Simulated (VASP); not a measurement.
# AlIr under changes of volume

One of the cells (13.378 Å³/atom); the others are scaled copies at fixed shape and fractional positions:

```
Ir Al
1.0
     2.99093    0.00000    0.00000
     0.00000    2.99093    0.00000
     0.00000    0.00000    2.99093
Ir Al
1 1
Direct
  0.50000 0.50000 0.50000
  0.00000 0.00000 0.00000
```

The cell comes from a database or a generator and needn't be the stable form of this composition.

* Program: VASP 6.6.1
* Functional: PBEsol
* Potentials or basis: VASP PAW PBE potentials, release 64 (Ir, Al)
* Cutoff: 520 eV
* k mesh: 8 × 8 × 8
* Occupations: fermi-dirac, width 0.05 eV
* Spin: no spin polarisation

| volume (Å³/atom) | energy over the lowest point (meV/atom) | pressure (GPa) |
| --- | --- | --- |
| 12.843 | 17.59 | 11.1 |
| 13.110 | ? | ? |
| 13.378 | 0.00 | 0.0 |
| 13.645 | 4.13 | -4.7 |
| 13.913 | 15.63 | -8.9 |

**Question.** What does the run at 13.110 Å³/atom give?

**Answer.** Energy over the lowest point 4.15 meV/atom; pressure 5.2 GPa.

Worked out: A Birch-Murnaghan fit of order 2 (a polynomial in V^(-2/3)) to the other rows has its minimum at 13.38 Å³/atom with B0 = V·E''(V) = 248 GPa. It gives 4.25 meV/atom at 13.110 Å³/atom, against the run's 4.15, and -dE/dV = 5.2 GPa, against 5.2.

Energies are extrapolated to zero smearing.

Caveats: the PAW data sets were made with another functional, which shifts forces and pressure a little.

Timing: 5 timed runs behind this (PBEsol equation of state; inputs of 2 atoms) needed 9.9 to 11 s of wall time each (median 11 s), on one MPI rank of Intel Xeon Platinum 8488C (Sapphire Rapids). Launch command: `mpirun -np 1 vasp_std > vasp.out`. The hosts were shared, so the times are rough.
